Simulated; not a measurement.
A relaxation computed with an electronic-structure code, from input to last step.

```yaml
crystal:
  lattice:
    - [3.9966382374, 0.0, 0.0]
    - [0.0, 3.9966382374, 0.0]
    - [0.0, 0.0, 9.2216476698]
  atoms:
    - { symbol: Cu, position: [0.0, 0.0, 0.5] }
    - { symbol: Cu, position: [0.5, 0.5, 0.5] }
    - { symbol: Bi, position: [0.0, 0.5, 0.8612022876] }
    - { symbol: Bi, position: [0.5, 0.0, 0.1387977124] }
    - { symbol: Se, position: [0.5, 0.0, 0.6749927266] }
    - { symbol: Se, position: [0.0, 0.5, 0.3250072734] }
    - { symbol: O, position: [0.5, 0.5, 0.0] }
    - { symbol: O, position: [0.0, 0.0, 0.0] }
basis:
  ecutwfc: 420
kpoints:
  mp_grid: { grid: [10, 10, 4] }
hamiltonian:
  xc: pbe
  hubbard: { sites: [{ species: Cu, l: d, u_eff: 4.0 }] }
scf:
  occupations: { method: gaussian, width: 0.02 }
output:
  forces: true
  stress: true
  eigenvalues: true
relax:
  adjacent_minimum: "off"
  f_tol: 0.01
  max_steps: 30
  cell: { stress_tol: 0.1, fix: [volume] }
```

```bash
dft run input.yaml --threads 2 --pin off --max-ram 5120MiB --backend cpu --events-out ev --progress --plain --runs-dir out
```

All numbers below come from an electronic-structure code, DFT PBE+U, scalar-relativistic, plane waves, PAW.

The volume is held at 1.03 times that of the relaxed cell.

Of 5 frames 4 are shown, positions in Å and forces in eV/Å; the SCF threshold varies from step to step. Steps run on the plane waves of an earlier cell, with a Pulay correction in the pressure. The basis is chosen afresh for the last frame, the zero of the energies, and at times for earlier ones too; energy and pressure step there, also at an unchanged geometry. The mark taken_back stands on steps that the optimiser undid.

```xyz
8
Lattice="3.9966 0.0000 0.0000 0.0000 3.9966 0.0000 0.0000 0.0000 9.2216" Properties=species:S:1:pos:R:3:forces:R:3 pbc="T T T" step=1 free_energy_over_end_meV_per_atom=1.05 pressure_GPa=-2.64
Cu    0.0000    0.0000    4.6108    0.0000    0.0000    0.0000
Cu    1.9983    1.9983    4.6108    0.0000    0.0000    0.0000
Bi    0.0000    1.9983    7.9417    0.0000    0.0000    0.3015
Bi    1.9983    0.0000    1.2799    0.0000    0.0000   -0.3015
Se    1.9983    0.0000    6.2245    0.0000    0.0000   -0.1078
Se    0.0000    1.9983    2.9971    0.0000    0.0000    0.1078
O     1.9983    1.9983    0.0000    0.0000    0.0000    0.0000
O     0.0000    0.0000    0.0000    0.0000    0.0000    0.0000
8
Lattice="3.9812 0.0000 0.0000 0.0000 3.9812 0.0000 0.0000 0.0000 9.2933" Properties=species:S:1:pos:R:3:forces:R:3 pbc="T T T" step=2 free_energy_over_end_meV_per_atom=2.10 pressure_GPa=-1.21 taken_back
Cu    0.0000    0.0000    4.6467    0.0000    0.0000    0.0000
Cu    1.9906    1.9906    4.6467    0.0000    0.0000    0.0000
Bi    0.0000    1.9906    8.0559    0.0000    0.0000   -0.5114
Bi    1.9906    0.0000    1.2374    0.0000    0.0000    0.5114
Se    1.9906    0.0000    6.2546    0.0000    0.0000    0.0702
Se    0.0000    1.9906    3.0388    0.0000    0.0000   -0.0702
O     1.9906    1.9906    0.0000    0.0000    0.0000    0.0000
O     0.0000    0.0000    0.0000    0.0000    0.0000    0.0000
8
Lattice="3.9844 0.0000 0.0000 0.0000 3.9844 0.0000 0.0000 0.0000 9.2785" Properties=species:S:1:pos:R:3:forces:R:3 pbc="T T T" step=3 free_energy_over_end_meV_per_atom=0.00 pressure_GPa=-2.06
Cu    0.0000    0.0000    4.6392    0.0000    0.0000    0.0000
Cu    1.9922    1.9922    4.6392    0.0000    0.0000    0.0000
Bi    0.0000    1.9922    8.0100    0.0000    0.0000    0.0143
Bi    1.9922    0.0000    1.2685    0.0000    0.0000   -0.0143
Se    1.9922    0.0000    6.2505    0.0000    0.0000   -0.0043
Se    0.0000    1.9922    3.0280    0.0000    0.0000    0.0043
O     1.9922    1.9922    0.0000    0.0000    0.0000    0.0000
O     0.0000    0.0000    0.0000    0.0000    0.0000    0.0000
8
Lattice="3.9854 0.0000 0.0000 0.0000 3.9854 0.0000 0.0000 0.0000 9.2738" Properties=species:S:1:pos:R:3:forces:R:3 pbc="T T T" step=5 free_energy_over_end_meV_per_atom=0.00 pressure_GPa=-2.04
Cu    0.0000    0.0000    4.6369    0.0000    0.0000    0.0000
Cu    1.9927    1.9927    4.6369    0.0000    0.0000    0.0000
Bi    0.0000    1.9927    8.0069    0.0000    0.0000   -0.0029
Bi    1.9927    0.0000    1.2669    0.0000    0.0000    0.0029
Se    1.9927    0.0000    6.2472    0.0000    0.0000   -0.0023
Se    0.0000    1.9927    3.0266    0.0000    0.0000    0.0023
O     1.9927    1.9927    0.0000    0.0000    0.0000    0.0000
O     0.0000    0.0000    0.0000    0.0000    0.0000    0.0000
```

Time: 47 s on 2 threads of AMD EPYC 9R45 96-Core Processor (Zen 5), on a shared host, peak memory 1.2 GiB.

Spin–orbit coupling is left out, which can shift energies with elements as heavy as these.